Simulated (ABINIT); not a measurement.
## TlBi2: band structure with PBE

Crystal: TlBi2.

```xyz
3
Lattice="5.7087 0.0000 0.0000 -2.8543 4.9438 0.0000 0.0000 0.0000 3.3938" Properties=species:S:1:pos:R:3 pbc="T T T"
Bi    0.0000    3.2959    1.6969
Bi    2.8543    1.6479    1.6969
Tl    0.0000    0.0000    0.0000
```

The cell is a database's computed one.

```
Program                                         : ABINIT 10.8.3 (patched build)
Task                                            : band structure
Functional                                      : PBE
Potentials or basis                             : JTH PAW PBE v2.0
Cutoff                                          : 463 eV
k mesh                                          : 6 × 6 × 8
Occupations                                     : fermi-dirac, width 0.05 eV
Spin                                            : no spin polarisation
Fine-grid cutoff                                : 925.187 eV
Exchange and correlation inside the PAW spheres : full angular mesh (pawxcdev 0, this build's default; the released program takes 1)
```

The band gap on the k mesh is none (metal or under the smearing width) and the valence electrons inside the program's atomic spheres are Bi 12.14; Tl 10.71.

Levels at the corners of the path, in eV from the Fermi level:
```
point  band 20  band 21  band 22  band 23  band 24  band 25
    Γ    -3.26    -1.97    -1.97     2.10     5.21     6.38
    M    -0.64    -0.18     1.73     2.82     3.16     3.25
    K    -1.97    -1.97     2.82     3.56     3.56     4.08
    Γ    -3.26    -1.97    -1.97     2.10     5.21     6.38
    A    -1.86    -1.82    -1.82    -0.41     1.34     1.34
    L    -2.72    -2.57    -2.34     1.19     2.17     2.17
    H    -3.74    -3.74     0.41     0.41     1.17     3.09
    A    -1.86    -1.82    -1.82    -0.41     1.34     1.34
```

It took 4 min on 1 thread of Arm Neoverse V1, with other jobs on the host, peak memory 0.18 GiB.

Caveat: spin-orbit coupling is left out, which moves the levels of the heavy elements.
